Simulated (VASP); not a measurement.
Na3Bi:

```
CELL_PARAMETERS angstrom
5.44800 0.00000 0.00000
-2.72400 4.71811 0.00000
0.00000 0.00000 9.65500
ATOMIC_POSITIONS crystal
Bi 0.66667 0.33333 0.75000
Bi 0.33333 0.66667 0.25000
Na 0.66667 0.33333 0.41700
Na 0.33333 0.66667 0.91700
Na 0.66667 0.33333 0.08300
Na 0.33333 0.66667 0.58300
Na 0.00000 0.00000 0.75000
Na 0.00000 0.00000 0.25000
```

| Item | Value |
| --- | --- |
| Program | VASP 6.6.1 |
| Task | relaxation of cell and atoms |
| Functional | PBEsol |
| Dispersion | D3 |
| Potentials or basis | VASP PAW PBE potentials, release 64 (Bi_d, Na_pv) |
| Cutoff | 600 eV |
| k mesh | 5 × 5 × 3 |
| Occupations | fermi-dirac, width 0.05 eV |
| Spin | no spin polarisation |

At the start: pressure -0.9 GPa; volume 31.02 Å³/atom.

Task: Where does the relaxation end?

Result: Over 5 steps the energy falls by 5.2 meV/atom and the volume is 29.30 Å³/atom (-5.5 %); space group P6_3/mmc (No. 194, to 0.05 Å).

Step by step:
```
step  energy change (eV)  largest force (eV/Å)  pressure (GPa)  volume (Å³)
   1              0.0000                0.0600           -0.93       248.17
   2             -0.0295                0.0430           -0.52       241.79
   3             -0.0416                0.0221           -0.02       235.03
   4             -0.0416                0.0208            0.01       234.69
   5             -0.0416                0.0200            0.03       234.43
```

Final structure:
```yaml
crystal:
  lattice:
    - [5.34683, 0.00000, 0.00000]
    - [-2.67342, 4.63049, 0.00000]
    - [0.00000, 0.00000, 9.46868]
  atoms:
    - { symbol: Bi, position: [0.66667, 0.33333, 0.75000] }
    - { symbol: Bi, position: [0.33333, 0.66667, 0.25000] }
    - { symbol: Na, position: [0.66667, 0.33333, 0.41766] }
    - { symbol: Na, position: [0.33333, 0.66667, 0.91766] }
    - { symbol: Na, position: [0.66667, 0.33333, 0.08234] }
    - { symbol: Na, position: [0.33333, 0.66667, 0.58234] }
    - { symbol: Na, position: [0.00000, 0.00000, 0.75000] }
    - { symbol: Na, position: [0.00000, 0.00000, 0.25000] }
```

Caveat: the PAW data sets were made with another functional, which shifts forces and pressure a little; pairwise dispersion overbinds metals, which lowers pressure and volume.

Timing: the PBEsol+D3 cell relaxation behind this (8 atoms in its input) took 16 min on one MPI rank of AMD EPYC 7571. The command was `mpirun -np 1 vasp_std > vasp.out`. The host was shared with other jobs, which can slow a run.
